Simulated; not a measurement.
**La₂PdO₄: the relaxed cell by functional**

The starting cell is an entry of the Crystallography Open Database (1989):

```yaml
crystal:
  lattice:
    - [-2.02750, 2.02750, 6.31000]
    - [2.02750, -2.02750, 6.31000]
    - [2.02750, 2.02750, -6.31000]
  atoms:
    - { symbol: La, position: [0.35100, 0.35100, 0.00000] }
    - { symbol: La, position: [0.64900, 0.64900, 0.00000] }
    - { symbol: Pd, position: [0.00000, 0.00000, 0.00000] }
    - { symbol: O, position: [0.50000, 0.00000, 0.50000] }
    - { symbol: O, position: [0.00000, 0.50000, 0.50000] }
    - { symbol: O, position: [0.75000, 0.25000, 0.50000] }
    - { symbol: O, position: [0.25000, 0.75000, 0.50000] }
```

Atoms and cell were relaxed at zero pressure with plane-wave PAW DFT (one set of PAW datasets, made under PBE, for all functionals; 420 eV; 7×7×7 Γ-centred mesh, fermi-dirac occupations of width 0.100 eV; no spin polarisation, no spin-orbit coupling, no dispersion correction), keeping the symmetry (I4/mmm, No. 139).

Q: How do the functionals compare with each other and with the entry?

A: The relaxed conventional cells:

| functional | a (Å) | c (Å) | volume (Å³/atom) | formation energy (eV/atom) |
| --- | --- | --- | --- | --- |
| LDA | 3.994 | 12.357 | 14.08 | -2.872 |
| PBEsol | 4.033 | 12.465 | 14.48 | -2.629 |
| PBE | 4.090 | 12.662 | 15.13 | -2.557 |
| the entry | 4.055 | 12.620 | 14.82 | – |

LDA gives the smallest volume and PBE the largest, 7.4 % more, the usual order, since LDA overbinds and PBE's gradient terms loosen the lattice. Against the entry's volume: LDA -5.0 %, PBEsol -2.3 %, PBE +2.1 %; PBE and PBEsol come about as near. The formation energies span 0.32 eV an atom, lowest under LDA.

Caveats: each relaxation keeps the start's symmetry, so a distorted cell may lie lower; computed cells are at 0 K with fixed nuclei, while the entry holds thermal expansion, often some tenths of a per cent in volume and more in soft crystals; formation energies are at zero smearing against the elements' usual phases under the same functional, gases as free molecules, uncorrected.

Cost: 4 timed runs behind this (inputs of 7 atoms) took 16 to 23 s of wall time each, on 2 threads of AMD EPYC 9R45 (Zen 5). Launch command: `dft run input.yaml --threads 2 --pin off --max-ram 5632MiB --backend cpu --events-out ev --progress --plain --runs-dir out`. The hosts were shared, and the program was a development build.
